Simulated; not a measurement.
# As (R-3m): a series of runs

The runs below take As through band structure, phonons, elastic constants, density of states, with PBEsol.

All numbers are computed with an electronic-structure code; they aren't measurements. Logs are shortened: lines on timing, memory, paths and dates and some standing lists are left out, and cuts for length are marked.

### 1 The crystal as given

The structure is trigonal, space group R-3m (No. 166). The conventional cell has a = 3.762 Å, b = 3.762 Å, c = 10.542 Å, α = 90.00°, β = 90.00°, γ = 120.00°. Around As (site symmetry 3m) lie 3 As at 2.51 Å.

### 2 Band structure, PBEsol, spin-orbit coupling, no magnetisation

Contents of input.yaml:

```yaml
crystal:
  lattice:
    - [1.8807968987, 1.0858785957, 3.5140619945]
    - [-1.8807968987, 1.0858785957, 3.5140619945]
    - [0.0, -2.1717571915, 3.5140619945]
  atoms:
    - { symbol: As, position: [0.226, 0.226, 0.226] }
    - { symbol: As, position: [0.774, 0.774, 0.774] }
hamiltonian:
  xc: pbesol
  pseudopotentials: { kind: paw_fr }
magnetization:
  noncollinear: true
  spin_orbit: true
kpoints:
  mp_grid: { grid: [9, 9, 9] }
  band_path:
    path:
      - [[0.0, 0.0, 0.0], [0.5, 0.0, 0.0], [0.5, 0.2303245873, -0.2303245873]]
      - [[0.7696754127, 0.5, 0.2303245873], [0.5, 0.5, 0.5], [0.0, 0.0, 0.0], [0.3651622936, 0.0, -0.3651622936]]
      - [[0.6348377064, 0.3651622936, 0.0], [0.5, 0.5, 0.0], [0.6348377064, 0.6348377064, 0.2303245873], [0.5, 0.5, 0.5]]
      - [[0.5, 0.0, 0.0], [0.7696754127, 0.3651622936, 0.3651622936]]
    npoints: 14
scf:
  occupations: { method: fermi_dirac, width: 0.05 }
  n_extra_bands: 6
output:
  forces: true
  stress: true
  eigenvalues: true
  fatbands: false
```

Potentials or basis: built-in PAW.

Launch:

```bash
dft run input.yaml --threads 2 --pin off --max-ram 5632MiB --backend cpu --events-out ev --progress --plain --runs-dir out
```

Standard output:

```text
Warning: RAYON_NUM_THREADS=2 ignored (pool sized by the plan → 2); use --threads N
scf.n_extra_bands = 6 over 30 filled bands (N_el = 30.0): the run solves 36 bands
Engine: dft, aarch64-unknown-linux-gnu
Pseudopotentials: kind: paw_fr
Pseudopotential: As, paw_fr, valence charge 15, recommended cutoff 420 eV (normal), As.paw#standard-fr
Functional definition: PBEsol
  exchange = pbesol_x
  correlation = pbesol_c
non-collinear run that drives no moment, with spin-orbit: no starting moment large enough to seed its density (crystal.atoms[].spin), no starting occupations that ask for one, no magnetisation constraint and no magnetic field, so the semilocal B_xc is pinned to zero
Crystal: 2 atoms, lattice volume = 43.061 Å³
Basis set: ecut = 420 eV, 845 PW (Γ), exchange–correlation on 60×60×60 points (8 copies of the dense FFT grid, shifted against one another)
Bands: 36, of which v1, the nominal top of the filled ones, is band 30 counted from 1 (29 counted from 0)
Symmetry: 12 space group operations + 12 with time reversal
Magnetic group: BNS 166.98 (UNI 1328), of the structure as read, at distance tolerance 3.5e-5 Å
k-points: 85 of 729
Projection manifold: j_resolved (fully-relativistic pseudo-atomic orbitals)
Non-local potential: As, projectors of the file, l = 0: 2, l = 1: 4, l = 2: 6, l = 3: 2
PAW form: soft (Blöchl's): semilocal exchange-correlation on the pseudo side does not see the compensation charge
PAW frozen core: As, regenerated for the run's functional, and the local potential with it (the file was generated under x = pbe(κ = 0.804, μ = 0.2195149727645171), c = pbe(β = 0.06672455060314922))
PAW one-centre angular grid: As, 590 points (default); XC on 64 Gauss nodes
Initial density: superposition of atomic densities (chi_scale 0.1, normalization cell)
Initial wavefunctions: pseudopotential atomic-orbital guess
Functional: x = pbesol(κ = 0.804, μ = 0.12345679012345678), c = pbesol(β = 0.046)
SCF iter   1: F=—  HF=-9626.300940 eV  |F-HF|=—  |Δ(HF+E_count)|=         —  Δρ=2.37e-2  dr2=1.52e-1  dr2_m=0.00e0 (ungated)  ethr=3.10e-3  |M|=0.00e0 ∫|m|=0.00e0 μB  |m|>n=0.0e0 m-floor=0.0e0 τ_xc=0.0e0  β_m=0.30  ⟨swp⟩=7.5  Hψ=6998  notcnv=0
preconditioner: auto → Kerker (q_TF=auto, 2.569 Å⁻¹)  [metal: Δε(μ)=0.086 eV  Ē_g=9.381 eV  σ=0.050 eV  W_gap=0.40  n_scr=14 (ndim 8)  ℏωp=17.9 eV  f_vac=0.000  D(μ)=0.18/eV (n_scr^D=0)]
spin=Noncollinear: Kerker preconditioning applied to the charge; magnetization (m_x, m_y, m_z) channels mix plain (no charge-response kernel on spin).
SCF iter   2: F=—  HF=-9626.293341 eV  |F-HF|=—  |Δ(HF+E_count)|=   7.60e-3  Δρ=1.83e-2  dr2=9.45e-2  dr2_m=0.00e0 (ungated)  ethr=5.08e-4  |M|=0.00e0 ∫|m|=0.00e0 μB  |m|>n=0.0e0 m-floor=0.0e0 τ_xc=0.0e0  β_m=0.63  ⟨swp⟩=1.1  Hψ=1878  notcnv=0
SCF iter   3: F=—  HF=-9626.280491 eV  |F-HF|=—  |Δ(HF+E_count)|=   1.28e-2  Δρ=2.00e-3  dr2=2.55e-3  dr2_m=0.00e0 (ungated)  ethr=3.15e-4  |M|=0.00e0 ∫|m|=0.00e0 μB  |m|>n=0.0e0 m-floor=0.0e0 τ_xc=0.0e0  β_m=0.76  ⟨swp⟩=2.0  Hψ=1692  notcnv=0  defer=38
SCF iter   4: F=—  HF=-9626.280585 eV  |F-HF|=—  |Δ(HF+E_count)|=   9.41e-5  Δρ=9.34e-4  dr2=4.21e-4  dr2_m=0.00e0 (ungated)  ethr=8.49e-6  |M|=0.00e0 ∫|m|=0.00e0 μB  |m|>n=0.0e0 m-floor=0.0e0 τ_xc=0.0e0  β_m=0.73  ⟨swp⟩=2.0  Hψ=2761  notcnv=0  defer=64
SCF iter   5: F=—  HF=-9626.280556 eV  |F-HF|=—  |Δ(HF+E_count)|=   2.94e-5  Δρ=5.07e-4  dr2=1.23e-4  dr2_m=0.00e0 (ungated)  ethr=1.40e-6  |M|=0.00e0 ∫|m|=0.00e0 μB  |m|>n=0.0e0 m-floor=0.0e0 τ_xc=0.0e0  β_m=0.87  ⟨swp⟩=2.0  Hψ=2335  notcnv=0  defer=64
SCF iter   6: F=—  HF=-9626.280602 eV  |F-HF|=—  |Δ(HF+E_count)|=   4.62e-5  Δρ=8.15e-5  dr2=2.86e-6  dr2_m=0.00e0 (ungated)  ethr=4.10e-7  |M|=0.00e0 ∫|m|=0.00e0 μB  |m|>n=0.0e0 m-floor=0.0e0 τ_xc=0.0e0  β_m=0.93  ⟨swp⟩=2.0  Hψ=1911  notcnv=0  defer=64
SCF iter   7: F=—  HF=-9626.280604 eV  |F-HF|=—  |Δ(HF+E_count)|=   1.59e-6  Δρ=1.50e-5  dr2=7.60e-8  dr2_m=0.00e0 (ungated)  ethr=3.33e-10  |M|=0.00e0 ∫|m|=0.00e0 μB  |m|>n=0.0e0 m-floor=0.0e0 τ_xc=0.0e0  β_m=0.97  ⟨swp⟩=5.8  Hψ=7056  notcnv=0
SCF iter   8: F=-9626.280604 eV  HF=-9626.280604 eV  |F-HF|=9.04e-10  |Δ(HF+E_count)|=   6.10e-8  Δρ=2.98e-6  dr2=4.99e-9  dr2_m=0.00e0 (ungated)  ethr=2.53e-10  |M|=0.00e0 ∫|m|=0.00e0 μB  |m|>n=0.0e0 m-floor=0.0e0 τ_xc=0.0e0  ⟨swp⟩=1.2  Hψ=4686  notcnv=0
SCF 1 converged in 8 iterations: F = -9626.280604 eV  dr2 = 4.99e-9
NSCF: frozen V_eff on 130 k-points
SCF converged after 8 iterations
Magnetization: |M| = 0.0000 μB,  M = (+0.0000, +0.0000, +0.0000) μB
Absolute magnetization: 0.0000 μB (∫|m|)
  site 0: m = (+0.0000, +0.0000, +0.0000) μB, |m| = 0.0000 μB  (R = 1.03 Å)
  site 1: m = (+0.0000, +0.0000, +0.0000) μB, |m| = 0.0000 μB  (R = 1.03 Å)
Free energy (F): -9626.280604 eV
Harris-Foulkes:  -9626.280604 eV  (|F-HF|=9.04e-10)
Internal energy: -9626.279081 eV  (E = F + TS)
E sigma→0 (E₀):  -9626.279842 eV
Entropy (-TS):   -0.001523 eV (-0.761 meV/atom)
Fermi energy:    10.597461 eV
--- Per-component energies (eV) ---
  E_band       = -471.012945
  E_kinetic    = 205.394904
  E_local      = -3350.628725  (includes V_loc(G=0)·N_el)
  E_nonlocal   = -1336.185703
  E_hartree    = 1852.759067
  E_xc         = -157.539479
  E_vxc        = -158.575558  (∫ρ·V_xc dr)
  E_paw        = -3585.611538  (= ΣΔE_a)
  E_vpaw       = 463.463101  (= ΣTr[D̂ρ^β])
  E_aug_tail   = 0.000015  (compensation charges beyond the density's cutoff)
  E_ewald      = -3256.407433
  E_core_change = 1.939811  (= ΣΔE_core)
  E_smearing   = -0.001523  (= −TS)
  E_closure    = -0.000000  (closes the sum)
  Σ components = -9626.280604   (vs F -9626.280604, Δ=0.00e0)
--- Forces (eV/Å), atoms counted from 1 ---
  atom   1  As     0.00000000    -0.00000000     0.36828091
  atom   2  As    -0.00000000     0.00000000    -0.36828091
  max |Σ_I F_I| component: 1.11e-16 eV/Å
--- Stress (GPa, compression-positive) ---
        0.523378       0.000000      -0.000000
       -0.000000       0.523378       0.000000
       -0.000000       0.000000      -0.188521
  P = ⅓ Tr σ = 0.2861 GPa (2.861 kbar)
--- Band table (eV; the first three rows and the last of 85) ---
  k-point 0: bands = ["-26.0686", "-26.0686", "-26.0415", "-26.0415", "-26.0390", "-26.0390", "-26.0170", "-26.0170", "-25.3543", "-25.3543", "-25.3412", "-25.3412", "-25.3331", "-25.3331", "-25.2724", "-25.2724", "-25.2711", "-25.2711", "-25.2685", "-25.2685", "-4.4582", "-4.4582", "4.8094", "4.8094", "8.0691", "8.0691", "8.5287", "8.5287", "8.7112", "8.7112", "12.1768", "12.1768", "13.4017", "13.4017", "13.6299", "13.6299"]
  k-point 1: bands = ["-26.0677", "-26.0677", "-26.0436", "-26.0436", "-26.0362", "-26.0362", "-26.0171", "-26.0171", "-25.3532", "-25.3532", "-25.3423", "-25.3423", "-25.3296", "-25.3296", "-25.2777", "-25.2777", "-25.2701", "-25.2701", "-25.2685", "-25.2685", "-4.2923", "-4.2923", "4.2408", "4.2408", "8.0722", "8.0722", "8.4521", "8.4521", "8.6323", "8.6323", "12.4474", "12.4474", "13.1849", "13.1849", "13.4445", "13.4445"]
  k-point 2: bands = ["-26.0651", "-26.0651", "-26.0461", "-26.0461", "-26.0323", "-26.0323", "-26.0177", "-26.0177", "-25.3503", "-25.3503", "-25.3424", "-25.3424", "-25.3225", "-25.3225", "-25.2857", "-25.2857", "-25.2741", "-25.2741", "-25.2683", "-25.2683", "-3.8001", "-3.8001", "2.8928", "2.8928", "7.8405", "7.8405", "8.1882", "8.1882", "8.9999", "8.9999", "11.9671", "11.9671", "12.7599", "12.7599", "12.9793", "12.9793"]
  k-point 84: bands = ["-26.0653", "-26.0653", "-26.0427", "-26.0427", "-26.0328", "-26.0328", "-26.0194", "-26.0194", "-25.3509", "-25.3509", "-25.3375", "-25.3375", "-25.3243", "-25.3243", "-25.2825", "-25.2825", "-25.2757", "-25.2757", "-25.2732", "-25.2732", "-3.0507", "-3.0507", "0.7288", "0.7288", "7.1709", "7.1709", "8.4343", "8.4343", "10.2237", "10.2237", "11.6459", "11.6459", "11.9391", "11.9391", "13.7238", "13.7238"]
```

It took 24 s on 2 threads of Arm Neoverse V1, shared host; peak memory 0.53 GiB.

Results:

- Free energy: -9626.2806 eV
- Pressure: 0.3 GPa
- Largest force: 0.368 eV/Å
- Band gap on the k mesh: none (metal or under the smearing width)

Forces in eV/Å, atoms in the order of the input:
```
As   0.000  0.000  0.368
As   0.000  0.000 -0.368
```

Levels at the corners of the path, in eV from the Fermi level:
| point | band 27 | band 28 | band 29 | band 30 | band 31 | band 32 | band 33 | band 34 |
| --- | --- | --- | --- | --- | --- | --- | --- | --- |
| Γ | -2.07 | -2.07 | -1.89 | -1.89 | 1.58 | 1.58 | 2.80 | 2.80 |
| L | -2.79 | -2.79 | -0.37 | -0.37 | -0.35 | -0.35 | 0.38 | 0.38 |
| B1 | -5.38 | -5.38 | -1.36 | -1.36 | 1.26 | 1.26 | 5.19 | 5.19 |
| B | -5.38 | -5.38 | -1.36 | -1.36 | 1.26 | 1.26 | 5.19 | 5.19 |
| Z | -1.64 | -1.64 | -0.67 | -0.67 | 0.70 | 0.70 | 0.89 | 0.89 |
| Γ | -2.07 | -2.07 | -1.89 | -1.89 | 1.58 | 1.58 | 2.80 | 2.80 |
| X | -3.60 | -3.60 | -3.47 | -3.47 | 3.17 | 3.17 | 3.40 | 3.40 |
| Q | -3.60 | -3.60 | -3.47 | -3.47 | 3.17 | 3.17 | 3.40 | 3.40 |
| F | -4.26 | -4.26 | -4.06 | -4.06 | 1.38 | 1.38 | 5.47 | 5.47 |
| P1 | -3.76 | -3.76 | -3.00 | -3.00 | 2.13 | 2.13 | 3.89 | 3.89 |
| Z | -1.64 | -1.64 | -0.67 | -0.67 | 0.70 | 0.70 | 0.89 | 0.89 |
| L | -2.79 | -2.79 | -0.37 | -0.37 | -0.35 | -0.35 | 0.38 | 0.38 |
| P | -3.76 | -3.76 | -3.00 | -3.00 | 2.13 | 2.13 | 3.89 | 3.89 |

Caveat: the PAW data sets come from PBE, with cores solved anew for the run's functional, which leaves a small shift of forces and pressure.

(Part 1 of 2 ends here.)
